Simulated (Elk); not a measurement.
**Density of states of NiCl2**

```
CELL_PARAMETERS angstrom
1.74150 1.00546 5.80000
-1.74150 1.00546 5.80000
0.00000 -2.01091 5.80000
ATOMIC_POSITIONS crystal
Ni 0.00000 0.00000 0.00000
Cl 0.25510 0.25510 0.25510
Cl 0.74490 0.74490 0.74490
```

The cell comes from COD entry 2310380, which wasn't checked; take it as a given geometry.

Semilocal functionals without U often leave such compounds metallic or with too small a gap, and the real magnetic order may differ.

Runs of this kind can end on a higher state of the open shell or of the magnetic order, so this needn't be the ground state of the method.

The calculation used Elk 11.2.3 with local patches, DFT, PBE, all-electron APW+lo, Dirac cores, scalar-relativistic bands.

The runs use a Γ-centred 10×10×10 k mesh, Fermi–Dirac smearing of 0.0272 eV, R·Kmax = 8 on the mean sphere radius, lmax = 10, spin-polarised from start moments Ni1 up, ending with a cell moment of 2.00 μB; Elk's stock basis has no local orbital for empty d or f shells, so empty levels can lie too high; no run of a second program bears this one out, and levels, gaps and moments can depend on Elk's basis and start.

States per eV and cell, averaged over 0.4 eV, from -5.6 to 5.8 eV, with energies (bin centres) from the valence-band top; empty bins are left out. The partial columns, the largest 5 alone, are parts inside the muffin-tin spheres by angular momentum, or the part between the spheres (interstitial), summed over atoms of an element and both spins.

| E (eV) | spin-up | spin-down | Ni d | Cl p | interstitial | Ni s | Ni p |
| --- | --- | --- | --- | --- | --- | --- | --- |
| -5.5 | 0.12 | 0.00 | 0.01 | 0.05 | 0.05 | 0.01 | 0.00 |
| -5.1 | 0.90 | 0.33 | 0.07 | 0.53 | 0.50 | 0.11 | 0.00 |
| -4.7 | 1.71 | 1.21 | 0.20 | 1.28 | 1.15 | 0.21 | 0.02 |
| -4.3 | 1.96 | 1.61 | 0.40 | 1.58 | 1.34 | 0.11 | 0.07 |
| -4.0 | 2.61 | 1.34 | 1.16 | 1.53 | 1.13 | 0.03 | 0.07 |
| -3.6 | 2.37 | 0.87 | 0.99 | 1.28 | 0.87 | 0.02 | 0.05 |
| -3.2 | 1.58 | 1.58 | 0.63 | 1.48 | 0.94 | 0.01 | 0.06 |
| -2.8 | 1.81 | 3.00 | 0.86 | 2.44 | 1.37 | 0.02 | 0.08 |
| -2.4 | 1.46 | 2.74 | 0.70 | 2.22 | 1.15 | 0.01 | 0.07 |
| -2.0 | 0.99 | 1.69 | 0.56 | 1.37 | 0.67 | 0.00 | 0.04 |
| -1.6 | 2.76 | 0.91 | 2.27 | 0.84 | 0.49 | 0.01 | 0.02 |
| -1.3 | 4.00 | 0.27 | 3.13 | 0.68 | 0.40 | 0.01 | 0.02 |
| -0.9 | 1.71 | 1.99 | 2.81 | 0.50 | 0.35 | 0.01 | 0.01 |
| -0.5 | 2.80 | 4.34 | 4.99 | 1.38 | 0.71 | 0.01 | 0.01 |
| -0.1 | 1.73 | 1.46 | 1.97 | 0.85 | 0.34 | 0.00 | 0.01 |
| 0.3 | 0.02 | 0.00 | 0.01 | 0.01 | 0.00 | 0.00 | 0.00 |
| 1.1 | 0.00 | 1.56 | 1.13 | 0.26 | 0.14 | 0.00 | 0.00 |
| 1.4 | 0.00 | 3.13 | 2.23 | 0.59 | 0.26 | 0.00 | 0.00 |
| 1.8 | 0.00 | 0.49 | 0.35 | 0.10 | 0.04 | 0.00 | 0.00 |
| 4.9 | 0.07 | 0.01 | 0.00 | 0.01 | 0.04 | 0.02 | 0.00 |
| 5.3 | 0.30 | 0.11 | 0.00 | 0.05 | 0.19 | 0.11 | 0.00 |
| 5.7 | 0.84 | 0.36 | 0.01 | 0.18 | 0.51 | 0.35 | 0.01 |

Q: Which of the resolved shells contributes most in the top eV of the valence band?

A: Ni d, with 70 % of all states there; Cl p follows with 19 %.

Q: Where is the centre of the filled Ni d states between -14 eV and the top of the filled states?

A: -1.56 eV from the valence-band top.

The Elk run behind this (3 atoms in its input) took 8.9 min on one thread (processor not recorded).
